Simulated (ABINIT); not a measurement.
Set up this calculation in ABINIT 10.8.3 (patched build), as the native input.

```yaml
Task: band structure
Functional: PBEsol
Potentials_or_basis: JTH PAW PBE v2.0 sp
Cutoff: 544 eV
k_mesh: 8 × 8 × 8
Occupations: fermi-dirac, width 0.05 eV
Spin: spin-orbit coupling, no magnetisation
Fine-grid_cutoff: 1088.46 eV
Exchange_and_correlation_inside_the_PAW_spheres: full angular mesh (pawxcdev 0, this build's default; the released program takes 1)
```

AlAs:

```
As Al
1.0
     0.00000    2.83040    2.83040
     2.83040    0.00000    2.83040
     2.83040    2.83040    0.00000
As Al
1 1
Direct
  0.75000 0.75000 0.75000
  0.00000 0.00000 0.00000
```

One way to write it, as run:

run.abi

```
# Datasets: ground state, then fixed potential
ndtset 2

# Pseudopotentials
pp_dirpath "./"
pseudos "As.GGA_PBE-JTH_sp.xml, Al.GGA_PBE-JTH.xml"

# Structure
acell 4.0027900669 4.0027900669 4.0027900669 Angstrom
rprim
     0.0000000000     0.7071067812     0.7071067812
     0.7071067812     0.0000000000     0.7071067812
     0.7071067812     0.7071067812     0.0000000000
ntypat 2
znucl 33 13
natom 2
typat 1 2
xred
     0.7500000000     0.7500000000     0.7500000000
     0.0000000000     0.0000000000     0.0000000000

# Plane-wave basis
ecut 20.0
pawecutdg 40.0

# Exchange and correlation
ixc -116133

# Bands and occupations
occopt 3
tsmear 0.00183747

# Spin
nspinor 2
nspden 1
pawspnorb 1

# SCF cycle
nstep 100

# Output
iomode 3
prtwf 0
prteig 0
prtebands 0
prtden1 1

# Dataset 1
kptopt1 4
ngkpt1 8 8 8
nshiftk1 1
shiftk1 0.0 0.0 0.0
nband1 16
tolvrs1 1.0e-9

# Dataset 2: bands along G-X-W-K-G-L-U-W-L-K
iscf2 -2
getden2 1
nband2 24
nbdbuf2 2
tolwfr2 1.0e-12
kptopt2 -9
ndivsm2 5
prteig2 1
kptbounds2
     0.0000000000     0.0000000000     0.0000000000
     0.5000000000     0.0000000000     0.5000000000
     0.5000000000     0.2500000000     0.7500000000
     0.3750000000     0.3750000000     0.7500000000
     0.0000000000     0.0000000000     0.0000000000
     0.5000000000     0.5000000000     0.5000000000
     0.6250000000     0.2500000000     0.6250000000
     0.5000000000     0.2500000000     0.7500000000
     0.5000000000     0.5000000000     0.5000000000
     0.3750000000     0.3750000000     0.7500000000
```

Potentials or basis: JTH PAW PBE v2.0 sp.

The run is started by

```console
$ abinit run.abi > log 2>&1
```

Results of the run:

```
Pressure                                              : 0.9 GPa
Band gap on the k mesh                                : 1.21 eV, indirect (least direct gap 1.87 eV)
Band gap along the path                               : 1.21 eV, indirect (least direct gap 1.87 eV)
Valence electrons inside the program's atomic spheres : As 2.80; Al 0.74
```

Caveat: the PAW data sets were made with another functional, which shifts forces and pressure a little; this set keeps more shells in the core, which shifts pressures and gaps.

Wall time 2.6 min on 1 thread of Arm Neoverse V1, with other jobs on the host, peak memory 0.18 GiB.
